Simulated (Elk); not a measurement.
An Elk run on TbZn with settings drawn from a wide range, so not all are converged; totals and levels move with the basis, and no second program has checked them. Computed with Elk 11.2.3 with local patches, DFT, LDA (Perdew-Zunger), all-electron APW+lo, Dirac cores, scalar-relativistic bands. Elk's input is in atomic units.

Command: `OMP_NUM_THREADS=1 elk`

```
tasks
  0
  110
  115
  15
  10

xctype
  2

rgkmax
  5.5

gmaxvr
  16

lmaxapw
  8

lmaxo
  6

lmaxi
  3

nrmtscf
  1.5

nempty
  12

epspot
  1e-05

epsengy
  0.0001

maxscl
  100

swidth
  0.001

stype
  0

lradstp
  4

mixtype
  3

hmaxvr
  4

nxlo
  2

reducebf
  0.5

spinpol
  .true.

tforce
  .true.

spincore
  .true.

sppath
  './'

avec
  6.64128535343 0.00000000000 0.00000000000
  0.00000000000 6.64128535343 0.00000000000
  0.00000000000 0.00000000000 6.64128535343

atoms
  2
  'Tb.in'
  1
  0.000000000000 0.000000000000 0.000000000000   0.000 0.000 -0.500
  'Zn.in'
  1
  0.500000000000 0.500000000000 0.500000000000   0.000 0.000 0.000

ngridk
  5 5 5

wplot
  120 100 1
  -0.55 0.3
```

Muffin-tin radii in the species files: Zn 2.04, Tb 2.38 bohr.

The cell is the one relaxed in the Materials Project (mp-836), not relaxed further here; entries there can be hypothetical. The listed cell was then made from it by scaling, straining or moving an atom.

Problem. What does the run give?

Solution. It refused before any iteration.
```
Error(init0): requested spin-polarised run with spin-unpolarised
 exchange-correlation functional
```

Run time: the Elk run behind this (2 atoms in its input) lasted 0.02 s of wall time on one thread (processor not recorded).
